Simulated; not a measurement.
# Does relaxation matter for the field gradients of ScF3 with hydrogen replacing F?

Start: a cell of ScF3 (space group P6_3/mmc) built from a measured structure from the Crystallography Open Database (COD), with all atoms left at the host's positions.

Space group Amm2 (No. 38); a = 8.0229, b = 7.8163, c = 13.5382 Å.

```
site  Wyckoff  site symmetry       x       y       z
 Sc1       8f              1  0.7500  0.2500  0.2500
 Sc2       4c            .m.  0.2500  0.5000  0.0000
   H       2b            mm2  0.5000  0.5000  0.0012
  F8       4d            m..  0.0000  0.2518  0.7506
  F9       4e            m..  0.5000  0.2518  0.2494
 F10       2a            mm2  0.0000  0.5000  0.9988
 F13       8f              1  0.7512  0.3194  0.1065
 F14       8f              1  0.2512  0.3194  0.8935
 F15       4c            .m.  0.7512  0.5000  0.2870
 F18       4c            .m.  0.2512  0.5000  0.7130
```

One atom of each set is listed; the run and its k-mesh use a cell of 24 atoms with edges of 7.82, 7.82, 8.02 Å.

Level of theory: DFT, PBE, plane waves and PAW, scalar-relativistic, 420 eV cutoff, Γ-centred 3×3×3 k-points, Fermi–Dirac smearing 0.01 eV.

The largest force at the start is 0.47 eV/Å. Relaxing the ions at fixed cell moves them by 0.045 Å at most (atom 14, F) and 0.029 Å rms. End positions:

Sc1 (0.7495, 0.2500, 0.2500)
Sc2 (0.2545, 0.5000, 0.9999)
H (0.5000, 0.5000, 0.0020)
F8 (0.0000, 0.2519, 0.7506)
F9 (0.5000, 0.2520, 0.2494)
F10 (0.0000, 0.5000, 0.9988)
F13 (0.7457, 0.3191, 0.1060)
F14 (0.2568, 0.3190, 0.8940)
F15 (0.7521, 0.5000, 0.2879)
F18 (0.2510, 0.5000, 0.7121)

```json
{"site": "Sc1", "moved (Å)": "0.004", "first shell before": "6 F at 2.01–2.02 Å", "first shell after": "6 F at 2.00–2.02 Å", "V_zz before (10²¹ V/m²)": "0.63", "η before": "0.11"}
{"site": "Sc2", "moved (Å)": "0.036", "first shell before": "1 H at 2.01 Å, 5 F at 2.01–2.02 Å", "first shell after": "1 H at 1.97 Å, 5 F at 2.01–2.04 Å", "V_zz before (10²¹ V/m²)": "-0.97", "η before": "0.95"}
{"site": "H", "moved (Å)": "0.011", "first shell before": "2 Sc at 2.01 Å, angle 179°", "first shell after": "2 Sc at 1.97 Å, angle 178°", "V_zz before (10²¹ V/m²)": "0.87", "η before": "0.01"}
{"site": "F8", "moved (Å)": "0.001", "first shell before": "2 Sc at 2.01 Å, angle 179°", "first shell after": "2 Sc at 2.01 Å, angle 179°", "V_zz before (10²¹ V/m²)": "5.89", "η before": "0.04"}
{"site": "F9", "moved (Å)": "0.002", "first shell before": "2 Sc at 2.01 Å, angle 179°", "first shell after": "2 Sc at 2.00 Å, angle 179°", "V_zz before (10²¹ V/m²)": "5.93", "η before": "0.04"}
{"site": "F10", "moved (Å)": "0.001", "first shell before": "2 Sc at 2.01 Å, angle 179°", "first shell after": "2 Sc at 2.04 Å, angle 179°", "V_zz before (10²¹ V/m²)": "6.01", "η before": "0.04"}
{"site": "F13", "moved (Å)": "0.045", "first shell before": "2 Sc at 2.02 Å, angle 151°", "first shell after": "2 Sc at 2.01–2.02 Å, angle 151°", "V_zz before (10²¹ V/m²)": "5.37", "η before": "0.05"}
{"site": "F14", "moved (Å)": "0.045", "first shell before": "2 Sc at 2.02 Å, angle 151°", "first shell after": "2 Sc at 2.01–2.02 Å, angle 151°", "V_zz before (10²¹ V/m²)": "5.37", "η before": "0.05"}
{"site": "F15", "moved (Å)": "0.014", "first shell before": "2 Sc at 2.02 Å, angle 151°", "first shell after": "2 Sc at 2.02 Å, angle 151°", "V_zz before (10²¹ V/m²)": "5.52", "η before": "0.13"}
{"site": "F18", "moved (Å)": "0.012", "first shell before": "2 Sc at 2.02 Å, angle 151°", "first shell after": "2 Sc at 2.02 Å, angle 151°", "V_zz before (10²¹ V/m²)": "5.52", "η before": "0.13"}
```

**Question.** What are V_zz and η after the relaxation?

**Answer.** 

```tsv
site	V_zz after	η after	change of V_zz
Sc1	0.58	0.45	-0.05
Sc2	1.28	0.62	–
H	0.96	0.01	+0.09
F8	5.86	0.08	-0.03
F9	5.99	0.08	+0.06
F10	6.28	0.06	+0.27
F13	5.37	0.06	0.00
F14	5.35	0.05	-0.02
F15	5.53	0.15	+0.01
F18	5.53	0.15	+0.01
```

The largest change of V_zz along a kept axis is on F10, from 6.01 to 6.28. In per cent, |V_zz| changes by -8 on Sc, +10 on H, 0 to +4 on F (all sites that start above 0.5, bar those whose gradient vanishes or changes sign or whose main axis turns by over 40°). On Sc1 V_xx and V_yy change places (or their axes turn by over 50°), so the two values of η hide a larger change. On Sc2 the largest principal value lies along another axis in the second run, so the two V_zz can't be compared directly.

The defect repeats with the cell of 24 atoms, so it feels its images: sites between two images don't show the values beside a lone defect, and zeros or small values of η there can come from the images' arrangement. F and Sc carry a gradient in the pure host already, so the values there aren't the defect's effect alone.
Before: The neighbours have not yet relaxed around the defect (largest force 0.47 eV/Å), so a real crystal will differ.
After: The relaxation keeps the site symmetry mm2 of the start, so the impurity can move only along its axis; a start off the site could end lower.

Of two timed runs behind this (inputs of 24 atoms), the shorter needed 60 s of wall time and the longer 2.5 min, on one thread of Arm Neoverse V2. Launch command: `dft run input.yaml --threads 1 --pin off --max-ram 3072MiB --backend cpu --events-out ev --progress --plain --runs-dir out`. The machines were shared, so the times are rough. The program was a development build.
